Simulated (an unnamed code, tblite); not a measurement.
# CsLiWO₄ with GFN1-xTB from a Python script

These are simulated results from tblite 0.8.0, not measurements. The cell began as a database structure and was relaxed with r2SCAN in plane waves (unnamed code). It may be hypothetical. All runs are without spin polarisation.

Space group I-4 (No. 82), tetragonal; conventional cell a = 5.921 Å, c = 8.234 Å, 20.62 Å³ an atom. Cs is surrounded by 8 O at 3.18–3.42 Å; Li is surrounded by 4 O at 1.91 Å; W is surrounded by 4 O at 1.78 Å; O is surrounded by 1 W at 1.78 Å and 1 Li at 1.91 Å and 2 Cs at 3.18–3.42 Å.

tblite solves periodic systems at the zone centre alone, so the script builds a cluster of 2×2×1 conventional cells (56 atoms), which folds in a coarse mesh of k points.

The script, run.py:

```python
import json
from ase import Atoms
from ase.build import make_supercell
from ase.units import Bohr, GPa, Hartree
from tblite.interface import Calculator

atoms = Atoms(['Cs', 'Li', 'W', 'O', 'O', 'O', 'O'],
              cell=[[-2.96046897, 2.96046897, 4.11695153], [2.96046897, -2.96046897, 4.11695153], [2.96046897, 2.96046897, -4.11695153]],
              scaled_positions=[[0.0, 0.0, 0.0], [0.75, 0.25, 0.5], [0.5, 0.5, 0.0], [0.611932577, 0.440390569, 0.301398529], [0.13899204, 0.310534048, 0.698601471], [0.559609431, 0.86100796, 0.171542008], [0.689465952, 0.388067423, 0.828457992]],
              pbc=True)
cluster = make_supercell(atoms, [[0, 2, 2], [2, 0, 2], [1, 1, 0]])
calc = Calculator('GFN1-xTB', cluster.numbers, cluster.positions / Bohr, lattice=cluster.cell[:] / Bohr, periodic=cluster.pbc)
calc.set('temperature', 0.02 / Hartree)
calc.set('max-iter', 150)
res = calc.singlepoint()
levels = res.get('orbital-energies') * Hartree
nv = round(res.get('orbital-occupations').sum() / 2)
cells = len(cluster) // len(atoms)
out = {'energy_per_cell': res.get('energy') * Hartree / cells, 'homo': levels[nv - 1], 'lumo': levels[nv],
       'stress': (-res.get('virial') * Hartree / cluster.get_volume() / GPa).tolist(), 'charges': res.get('charges')[:len(atoms)].tolist(), 'electrons': 2 * nv / cells}
json.dump(out, open('results.json', 'w'))
for key, value in out.items():
    print(key, value)
```

Command: `python run.py`.

Output:

```
------------------------------------------------------------
  cycle        total energy    energy error   density error
------------------------------------------------------------
      1     -161.9477599827  -1.6245359E+02   1.3441926E+00
      2      5958.001438271   6.1199492E+03   2.7531578E+00
      3      7127.671078965   1.1696696E+03   3.7041877E+00
      4      6774.269950805  -3.5340113E+02   3.4580553E+00
      5      285.0112933260  -6.4892587E+03   8.3630715E-01
      6      401.1325496614   1.1612126E+02   8.3461595E-01
      7      863.7812398309   4.6264869E+02   1.0932133E+00
      8      1152.241458555   2.8846022E+02   1.2354068E+00
      9      441.2319129876  -7.1100955E+02   8.6184027E-01
     10      752.7600634443   3.1152815E+02   1.0363109E+00
     11      233.8198732942  -5.1894019E+02   6.9308530E-01
     12      156.2490434713  -7.7570830E+01   6.2499851E-01
     13      181.9024682614   2.5653425E+01   6.4908412E-01
     14      258.9647433310   7.7062275E+01   7.4593753E-01
     15     -107.3482459504  -3.6631299E+02   3.1246633E-01
     16     -155.3288049877  -4.7980559E+01   2.6421389E-01
     17     -166.0969436047  -1.0768139E+01   2.2377866E-01
     18     -122.1622187418   4.3934725E+01   3.0962721E-01
     19     -142.8319176268  -2.0669699E+01   2.5476008E-01
     20     -160.1727644707  -1.7340847E+01   1.7308612E-01
     21     -168.3304215129  -8.1576570E+00   1.4325853E-01
     22     -177.2116753236  -8.8812538E+00   7.6547526E-02
     23     -179.0725104278  -1.8608351E+00   3.5030066E-02
     24     -177.9004199074   1.1720905E+00   4.7720476E-02
     25     -179.0699870245  -1.1695671E+00   2.4868844E-02
     26     -179.1104031613  -4.0416137E-02   2.1208826E-02
     27     -179.3370528760  -2.2664971E-01   1.9324030E-02
     28     -179.3011824707   3.5870405E-02   1.9083894E-02
     29     -179.3552748028  -5.4092332E-02   9.7255674E-03
     30     -179.3362553993   1.9019403E-02   6.9868473E-03
     31     -179.3563741119  -2.0118713E-02   2.6315033E-03
     32     -179.3573355838  -9.6147191E-04   9.8594553E-04
     33     -179.3578941792  -5.5859536E-04   4.1845272E-04
     34     -179.3579278324  -3.3653202E-05   1.6459492E-04
     35     -179.3579279671  -1.3474823E-07   6.7334686E-05
     36     -179.3579284971  -5.2997933E-07   3.9493863E-06
------------------------------------------------------------

energy_per_cell -610.0722286081321
homo 73.81505638340705
lumo 80.25517463700913
stress [[-16.492453252498414, 0.007067926800097917, 0.02278224010405751], [0.0070679268000978495, -16.48248926945525, 0.027697280446287765], [0.022782240104057504, 0.027697280446287897, -18.44793977689334]]
charges [0.6815232961123363, 0.7574396395955262, 2.749904884570808, -1.0534969380666763, -1.0575178602194637, -1.057674423954832, -1.0548570009082265]
electrons 32.0
```

The cycle table is in hartree for the whole cluster, and the lines after it are in eV (the energy for one cell). The printed stress is in GPa and positive in compression, and the pressure is its mean diagonal.

GFN1-xTB gives a gap of 6.44 eV. On the same cell, plane-wave PBE (unnamed code, 6×6×6 k points and the special points) gives a gap of 4.82 eV and r2SCAN a gap of 5.32 eV; on shared hosts these took about 6.4 and 15 core-seconds on the 7-atom cell. Spin-orbit coupling, left out in all these runs, can cut or reorder the gap by tenths of an eV, up to about 1 eV with Pb or Bi. xTB was fitted to molecules, so gaps, charges and pressures of solids can be far off, and the gap also depends on the size of the cluster.

The same script was run on cells scaled at fixed shape and fractional coordinates:

```json
{"volume (Å³/atom)": "18.14", "energy (meV/atom)": "-230.2", "pressure (GPa, positive in compression)": "-11.73", "gap (eV)": "7.26"}
{"volume (Å³/atom)": "19.38", "energy (meV/atom)": "-125.3", "pressure (GPa, positive in compression)": "-15.13", "gap (eV)": "6.83"}
{"volume (Å³/atom)": "20.62", "energy (meV/atom)": "0.0", "pressure (GPa, positive in compression)": "-17.14", "gap (eV)": "6.44"}
{"volume (Å³/atom)": "21.86", "energy (meV/atom)": "137.1", "pressure (GPa, positive in compression)": "-18.27", "gap (eV)": "6.09"}
{"volume (Å³/atom)": "23.09", "energy (meV/atom)": "280.6", "pressure (GPa, positive in compression)": "-18.83", "gap (eV)": "5.77"}
```

The minimum lies beyond the smallest of these volumes.

xTB was fitted mostly to molecules, and a small cluster samples few k points, so gaps, pressures and kinks along a curve can be far from a solid's.

No spin-orbit coupling is included; it can move band edges with weight on the heavy atoms by tenths of an eV.
